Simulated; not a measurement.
The following input was run with an electronic-structure code.

```yaml
crystal:
  lattice:
    - [2.9119914325, 0.0, 0.0]
    - [-1.4559957163, 2.5218585562, 0.0]
    - [0.0, 0.0, 2.82037804]
  atoms:
    - { symbol: Mo, position: [0.0, 0.0, 0.0] }
    - { symbol: C, position: [0.33333333, 0.66666667, 0.5] }
basis:
  ecutwfc: 420
kpoints:
  mp_grid: { grid: [18, 18, 14] }
hamiltonian:
  xc: pbe
scf:
  occupations: { method: gaussian, width: 0.1 }
output:
  forces: true
  stress: true
  eigenvalues: true
  populations: true
```

It can be run as
```bash
dft run input.yaml --threads 1 --pin off --backend cpu --events-out ev --progress --plain --runs-dir out  # memory cap (--max-ram) not shown
```

Computed with an electronic-structure code, DFT PBE, scalar-relativistic, plane waves, PAW.

Abridged output:

```
Pseudopotentials: kind: paw
Pseudopotential: Mo, paw, valence charge 14, recommended cutoff 420 eV (normal)
Pseudopotential: C, paw, valence charge 4, recommended cutoff 420 eV (normal)
Functional definition: PBE
Crystal: 2 atoms, lattice volume = 20.712 Å³
Basis set: ecut = 420 eV, 405 PW (Γ), exchange–correlation on 40×40×40 points (8 copies of the dense FFT grid, shifted against one another)
Bands: 13, of which v1, the nominal top of the filled ones, is band 9 counted from 1 (8 counted from 0)
Symmetry: 12 space group operations
Space group: P-6m2 (ITA 187), of the structure as read, at distance tolerance 2.7e-5 Å
k-points: 296 of 4536 (time reversal used)
Initial density: superposition of atomic densities (neutral atoms: chi_scale 0, normalization atom), corrected by the library's trained network
Initial wavefunctions: pseudopotential atomic-orbital guess
Functional: x = pbe(κ = 0.804, μ = 0.21951497), c = pbe(β = 0.06672455)
SCF iter   1: F=—  HF=-5207.210614 eV  |F-HF|=—  |Δ(HF+E_count)|=         —  Δρ=9.59e-3  dr2=5.31e-3  ethr=1.77e-3  ⟨swp⟩=5.3  Hψ=19654  notcnv=0
SCF iter   2: F=—  HF=-5207.213069 eV  |F-HF|=—  |Δ(HF+E_count)|=   2.45e-3  Δρ=5.57e-3  dr2=1.96e-3  ethr=2.95e-5  ⟨swp⟩=1.8  Hψ=6845  notcnv=0
SCF iter   3: F=—  HF=-5207.214187 eV  |F-HF|=—  |Δ(HF+E_count)|=   1.12e-3  Δρ=3.59e-4  dr2=1.29e-5  ethr=1.09e-5  ⟨swp⟩=2.4  Hψ=6379  notcnv=0
SCF iter   4: F=—  HF=-5207.214195 eV  |F-HF|=—  |Δ(HF+E_count)|=   8.65e-6  Δρ=9.07e-5  dr2=1.21e-6  ethr=7.16e-8  ⟨swp⟩=2.0  Hψ=6489  notcnv=0
SCF iter   5: F=-5207.214196 eV  HF=-5207.214196 eV  |F-HF|=2.98e-8  |Δ(HF+E_count)|=   1.38e-7  Δρ=2.62e-5  dr2=9.89e-8  ethr=6.73e-9  ⟨swp⟩=2.3  Hψ=4835  notcnv=0
SCF iter   6: F=-5207.214196 eV  HF=-5207.214196 eV  |F-HF|=4.09e-9  |Δ(HF+E_count)|=   1.25e-8  Δρ=7.95e-6  dr2=7.53e-9  ethr=5.49e-10  ⟨swp⟩=2.2  Hψ=14022  notcnv=0
SCF 1 converged in 6 iterations: F = -5207.214196 eV  dr2 = 7.53e-9
SCF converged after 6 iterations
Free energy (F): -5207.214196 eV
Harris-Foulkes:  -5207.214196 eV  (|F-HF|=4.09e-9)
Internal energy: -5207.211569 eV  (E = F + TS)
E sigma→0 (E₀):  -5207.212882 eV
Entropy (-TS):   -0.002626 eV (-1.313 meV/atom)
Fermi energy:    19.177579 eV
--- Per-component energies (eV) ---
  E_band       = -35.088324
  E_kinetic    = 530.409001
  E_local      = -858.121693  (includes V_loc(G=0)·N_el)
  E_nonlocal   = 167.610440
  E_hartree    = 282.145495
  E_xc         = -232.616938
  E_vxc        = -290.094280  (∫ρ·V_xc dr)
  E_paw        = -3299.441844  (= ΣΔE_a)
  E_vpaw       = -149.180447  (= ΣTr[D̂ρ^β])
  E_aug_tail   = 0.000050  (compensation charges beyond the density's cutoff)
  E_ewald      = -1797.196081
  E_smearing   = -0.002626  (= −TS)
--- Forces (eV/Å), atoms counted from 1 ---
  atom   1  Mo     0.00000000     0.00000000     0.00000000
  atom   2  C      0.00000000     0.00000000     0.00000000
--- Stress (GPa, compression-positive) ---
        1.492624       0.000000       0.000000
        0.000000       1.492624       0.000000
        0.000000       0.000000       1.607189
  P = ⅓ Tr σ = 1.5308 GPa (15.308 kbar)
--- Band table (eV; the first three rows and the last of 296) ---
  k-point 0: bands = ["-41.8876", "-15.6333", "-15.5551", "-15.5551", "5.9558", "15.2282", "15.9837", "15.9837", "19.6901", "21.5299", "21.5299", "24.5271", "24.5271"]
  k-point 1: bands = ["-41.8835", "-15.6769", "-15.5513", "-15.5513", "6.0691", "15.2036", "16.0363", "16.0363", "19.6465", "21.2221", "21.2221", "24.6742", "24.6742"]
  k-point 2: bands = ["-41.8717", "-15.7977", "-15.5406", "-15.5406", "6.3974", "15.0557", "16.1883", "16.1883", "19.6412", "20.5406", "20.5406", "24.8555", "24.8555"]
  k-point 295: bands = ["-41.6788", "-16.2456", "-16.0676", "-16.0065", "8.6292", "12.3646", "14.2165", "18.0646", "18.5955", "22.6909", "24.4782", "25.6310", "27.9750"]
--- Löwdin populations: 2 sites ---
  site symbol q [e]
     0     Mo     13.3496
     1      C      4.5888
  spilling = 0.003421 (of n_electrons = 18.000000)
```

Self-consistency was reached.

The PBE single point behind this (2 atoms in its input) needed 17 s of wall time on one thread (processor not recorded). The program was a development build.
